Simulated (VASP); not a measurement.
# LaS in VASP: reference runs, part 2 of 2

VASP 6.6.1. The steps go on from the part before.

**7. Equation of state, PBE, 44.90 Å³/atom (volume scaled by 1.02)**

INCAR reads:

```
SYSTEM = LaS
  PREC = Accurate
  ENCUT = 520
  EDIFF = 1E-7
  ISMEAR = -1
  SIGMA = 0.05
  LREAL = .FALSE.
  LASPH = .TRUE.
  NELM = 80
  ALGO = Normal
  ISIF = 2
  LWAVE = .FALSE.
  LCHARG = .FALSE.
  GGA = PE
  NBANDS = 25
```

KPOINTS reads:

```
regular mesh
0
G
  7 7 3
  0 0 0
```

POSCAR reads:

```
LaS
1.0
    4.1024948793      0.0000000000      0.0000000000
    0.0000000000      4.1024948793      0.0000000000
    0.0000000000      0.0000000000     10.6704624432
La S
2 2
Direct
    0.5000000000      0.0000000000      0.3784090000
    0.0000000000      0.5000000000      0.6215910000
    0.0000000000      0.5000000000      0.3454380000
    0.5000000000      0.0000000000      0.6545620000
```

On the command line:

```sh
cat potpaw_PBE.64/La/POTCAR potpaw_PBE.64/S/POTCAR > POTCAR
mpirun -np 1 vasp_std > vasp.out
```

Run time: 80 s. Hardware: 1 thread of Intel Xeon 6975P-C (Granite Rapids), shared host; peak memory 0.32 GiB.

It converged, with:

* Free energy: -25.5721 eV
* Largest force: 0.132 eV/Å
* Band gap on the k mesh: none (metal or under the smearing width)

**8. Equation of state, PBE, 45.78 Å³/atom (volume scaled by 1.04)**

INCAR reads:

```
PREC = Accurate
ENCUT = 520
EDIFF = 1E-7
ISMEAR = -1
SIGMA = 0.05
LREAL = False
LASPH = True
NELM = 80
ALGO = Normal
ISIF = 2
LWAVE = False
LCHARG = False
GGA = PE
NBANDS = 25
```

KPOINTS reads:

```
regular mesh
0
Gamma
  7 7 3
```

POSCAR reads:

```
LaS
1.0
    4.1291352029      0.0000000000      0.0000000000
    0.0000000000      4.1291352029      0.0000000000
    0.0000000000      0.0000000000     10.7397531019
La S
2 2
Direct
    0.5000000000      0.0000000000      0.3784090000
    0.0000000000      0.5000000000      0.6215910000
    0.0000000000      0.5000000000      0.3454380000
    0.5000000000      0.0000000000      0.6545620000
```

On the command line:

```sh
cat potpaw_PBE.64/La/POTCAR potpaw_PBE.64/S/POTCAR > POTCAR
mpirun -np 1 vasp_std > vasp.out
```

Wall time 79 s (1 thread of Intel Xeon 6975P-C (Granite Rapids), shared host); peak memory 0.31 GiB.

Results (log left out):

```yaml
Free_energy: -25.5465 eV
Largest_force: 0.219 eV/Å
Band_gap_on_the_k_mesh: none (metal or under the smearing width)
```

**9. Equation of state, PBE, 46.66 Å³/atom (volume scaled by 1.06)**

INCAR reads:

```
SYSTEM = LaS
PREC = Accurate
ENCUT = 520
EDIFF = 1E-7
ISMEAR = -1
SIGMA = 0.05
LREAL = .FALSE.
LASPH = .TRUE.
NELM = 80
ALGO = Normal
ISIF = 2
LWAVE = .FALSE.
LCHARG = .FALSE.
GGA = PE
NBANDS = 25
```

KPOINTS reads:

```
regular mesh
0
G
  7 7 3
  0 0 0
```

POSCAR reads:

```
LaS
1.0
    4.1554361362      0.0000000000      0.0000000000
    0.0000000000      4.1554361362      0.0000000000
    0.0000000000      0.0000000000     10.8081610170
La S
2 2
Direct
    0.5000000000      0.0000000000      0.3784090000
    0.0000000000      0.5000000000      0.6215910000
    0.0000000000      0.5000000000      0.3454380000
    0.5000000000      0.0000000000      0.6545620000
```

Potentials or basis: VASP PAW PBE potentials, release 64 (La, S).

On the command line:

```sh
cat potpaw_PBE.64/La/POTCAR potpaw_PBE.64/S/POTCAR > POTCAR
mpirun -np 1 vasp_std > vasp.out
```

OUTCAR:

```text
SYSTEM = LaS
   PREC = Accurate
   ENCUT = 520
   EDIFF = 1E-7
   ISMEAR = -1
   LREAL = .FALSE.
   LASPH = .TRUE.
   NELM = 80
   ISIF = 2
   GGA = PE

 Found     20 irreducible k-points:

 Following reciprocal coordinates:
            Coordinates               Weight
  0.000000  0.000000  0.000000      1.000000
  0.142857  0.000000  0.000000      4.000000
  0.285714  0.000000  0.000000      4.000000
  0.428571  0.000000  0.000000      4.000000
  0.142857  0.142857  0.000000      4.000000
  0.285714  0.142857  0.000000      8.000000
[... 242 lines left out ...]
 [... further k-points ...]
[... 5 lines left out ...]
  --------------------------------------------------------------------------------------
  -------------------------------------------------------------------------------------
  Total       -3.0489116     -3.0489116     -1.6309627      0.0000000     -0.0000000      0.0000000
  in kB      -26.1740171    -26.1740171    -14.0013397      0.0000000     -0.0000000      0.0000000
  external PRESSURE =     -22.1164580 kB  Pullay stress =       0.0000000 kB

 VOLUME and BASIS-vectors are now :
 -----------------------------------------------------------------------------
  energy-cutoff  :      520.00
  volume of cell :      186.63
      direct lattice vectors                 reciprocal lattice vectors
     4.155436136  0.000000000  0.000000000     0.240648627  0.000000000  0.000000000
     0.000000000  4.155436136  0.000000000     0.000000000  0.240648627  0.000000000
     0.000000000  0.000000000 10.808161017     0.000000000  0.000000000  0.092522678

 POSITION                                       TOTAL-FORCE (eV/Angst)
 -----------------------------------------------------------------------------------
      2.07772      0.00000      4.08991        -0.000000      0.000000      0.299322
      0.00000      2.07772      6.71826         0.000000      0.000000     -0.299322
      0.00000      2.07772      3.73355         0.000000      0.000000      0.239084
      2.07772      0.00000      7.07461        -0.000000     -0.000000     -0.239084
 -----------------------------------------------------------------------------------
    total drift:                                0.000000      0.000000      0.000000

  FREE ENERGIE OF THE ION-ELECTRON SYSTEM (eV)
  ---------------------------------------------------
  free  energy   TOTEN  =       -25.5055248977 eV

  energy  without entropy=      -25.4881134124  energy(sigma->0) =      -25.49681916
```

stdout:

```text
POSCAR found type information on POSCAR LaS
 POSCAR found :  2 types and       4 ions
 scaLAPACK will be used
 LDA part: xc-table for (Slater+PW92), standard interpolation
 POSCAR, INCAR and KPOINTS ok, starting setup
 FFT: planning ... GRIDC
 FFT: planning ... GRID_SOFT
 FFT: planning ... GRID
 WAVECAR not read
 entering main loop
```

Wall time 81 s (1 thread of Intel Xeon 6975P-C (Granite Rapids), shared host); peak memory 0.32 GiB.

What came out:

* Free energy: -25.5055 eV
* Largest force: 0.299 eV/Å
* Band gap on the k mesh: none (metal or under the smearing width)

**10. Equation of state, PBE**

Potentials or basis: VASP PAW PBE potentials, release 64 (La, S).

No new run: the results of the series are fitted here.

Results:

```
Equilibrium volume                        : 44.06 Å³/atom
Bulk modulus at fixed shape and positions : 43 GPa
Pressure derivative of the bulk modulus   : 4.4
```

Energy against volume, from the lowest point:
```csv
volume (Å³/atom),energy (meV/atom)
41.376,24.79
42.256,10.77
43.137,2.71
44.017,0.00
44.897,2.09
45.778,8.48
46.658,18.73
```

Caveat: the cell was scaled at fixed shape and fractional positions, which overstates the stiffness of a crystal with free parameters, most of all of layers and chains.

**11. Summary**

```tsv
task	cell	gap on the mesh (eV)	largest force (eV/Å)
single point	as given	none	0.04
single point	atoms moved at random, drawn with an rms of 0.05 Å	none	0.47
equation of state	as given	-	-
```

Alike in all rows: level PBE; potentials or basis VASP PAW PBE potentials, release 64 (La, S); no spin polarisation; k mesh 7 × 7 × 3; cutoff (eV) 520; smearing fermi-dirac 0.05 eV.

Caveats: the cell was scaled at fixed shape and fractional positions, which overstates the stiffness of a crystal with free parameters, most of all of layers and chains (some runs).

Total energies depend on the potentials used, so only differences within one code and one set of settings carry meaning.
